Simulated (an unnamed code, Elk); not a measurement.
**Core-level binding energy of Zr in ZrB₂**

```
CELL_PARAMETERS angstrom
3.17000 0.00000 0.00000
-1.58500 2.74530 0.00000
0.00000 0.00000 3.53300
ATOMIC_POSITIONS crystal
Zr 0.00000 0.00000 0.00000
B 0.33333 0.66667 0.50000
B 0.66667 0.33333 0.50000
```

The cell is entry 1510857 of the Crystallography Open Database, unrelaxed.

Level of theory: DFT with LDA, scalar-relativistic, in Elk 11.2.3 (with local patches); a Γ-centred 9×9×7 k mesh, Fermi–Dirac smearing of 0.082 eV, R·Kmax = 7, lmax = 8, sphere radii Zr 2.37, B 1.64 bohr, no spin polarisation. all-electron APW+lo with Dirac cores.

Elk's basis wasn't converged run by run.

Part or all of an electron is taken from a core state of atom 1 (Zr) and put into the lowest empty bands, so the cell stays neutral. The hole repeats at 3.2 Å and is shared by both spins, which makes its energy higher than that of a spin-polarised hole, most of all for deep s shells.

PAW puts the pressure of this cell at -8.73 GPa.

```
         hole  ground-state level below the Fermi level (eV)  ΔE per electron (eV)  level below the new Fermi level (eV)  valence charge drawn into the sphere (e)
0.50 in 3d5/2                                         167.56                172.86                                178.09                                     0.483
1.00 in 3d5/2                                         167.56                     ?                                187.93                                         ?
```

Task: Fill in "valence charge drawn into the sphere (e)" for the row "1.00 in 3d5/2".

Result: 1.006.

Task: Give the missing entry: row "1.00 in 3d5/2", column "ΔE per electron (eV)".

Result: 177.92.

Task: Which two entries should agree by Slater's transition-state argument, and do they?

Result: The level at half a hole and the energy of the whole hole: 178.09 against 177.92 eV, a difference of 0.17 eV. The whole hole costs 10.4 eV more than the depth of the ground-state level.

Task: What does the unnamed code give on PAW files with a hole dataset, in the same cell and mesh (cutoff 420 eV, files made under PBE, valence without spin)?

Result: 3p 320.44 eV, 2p 2238.93 eV, 3d 178.42 eV. For p, d and f shells these are weighted means of the spin–orbit lines, which lie above the line of higher j. The two programs treat the hole's spin and the core's relativity in different ways, so their absolute values needn't agree.

Task: Replace the atom by Nb (the equivalent core). How alike is the screening?

Result: The sphere gains 1.009 e over the ground state, against 1.006 e of valence charge with the whole hole.

The f density of states in the atom's sphere (states/eV, from each run's Fermi level), which dipole absorption from the hole's shell reaches:

```tsv
E (eV)	ground state	whole hole	Z+1
-1.0	0.003	0.002	0.002
-0.5	0.001	0.006	0.006
0.0	0.001	0.009	0.009
0.5	0.004	0.012	0.012
1.0	0.009	0.013	0.012
1.5	0.014	0.010	0.009
2.0	0.013	0.010	0.010
2.5	0.013	0.011	0.011
3.0	0.013	0.010	0.010
3.5	0.011	0.008	0.008
4.0	0.014	0.006	0.006
4.5	0.017	0.008	0.009
5.0	0.012	0.024	0.027
5.5	0.012	0.033	0.032
6.0	0.022	0.022	0.022
6.5	0.025	0.018	0.018
7.0	0.022	0.020	0.018
7.5	0.018	0.015	0.014
8.0	0.019	0.015	0.016
8.5	0.018	0.020	0.021
9.0	0.013	0.022	0.020
9.5	0.015	0.020	0.020
```

Wall times with 3 atoms in the input: unnamed code (2 runs), 2.9 to 4.6 s each. They ran on one thread of Intel Xeon Platinum 8375C (Ice Lake). The times give a sense of scale. The hosts were shared, and the unnamed code was a development build.
